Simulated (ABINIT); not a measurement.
## TaC: equation of state with revPBE+D3

The system is TaC.

```
CELL_PARAMETERS angstrom
0.00000 2.22300 2.22300
2.22300 0.00000 2.22300
2.22300 2.22300 0.00000
ATOMIC_POSITIONS crystal
Ta 0.00000 0.00000 0.00000
C 0.50000 0.50000 0.50000
```

| Item | Value |
| --- | --- |
| Program | ABINIT 10.8.3 (patched build) |
| Task | equation of state |
| Functional | revPBE |
| Dispersion | D3 |
| Potentials or basis | JTH PAW PBE v2.0 |
| Cutoff | 544 eV |
| k mesh | 10 × 10 × 10 |
| Occupations | fermi-dirac, width 0.05 eV |
| Spin | no spin polarisation |

```json
{
  "Equilibrium volume": "10.95 Å³/atom",
  "Bulk modulus": "340 GPa",
  "Pressure derivative of the bulk modulus": "4.4"
}
```

Energy against volume, from the lowest point:
```csv
volume (Å³/atom),energy (meV/atom)
10.326,41.84
10.546,16.83
10.766,3.27
10.985,0.00
11.205,5.98
11.425,20.06
11.645,41.80
```

It took 74 s on 1 thread of Arm Neoverse V1 (shared host), peak memory 0.14 GiB.

Caveat: pressures at fixed basis lie under the slope of the energies; the PAW data sets were made with another functional, which shifts forces and pressure a little. The run has no spin-orbit coupling, so splittings on Ta are missing.
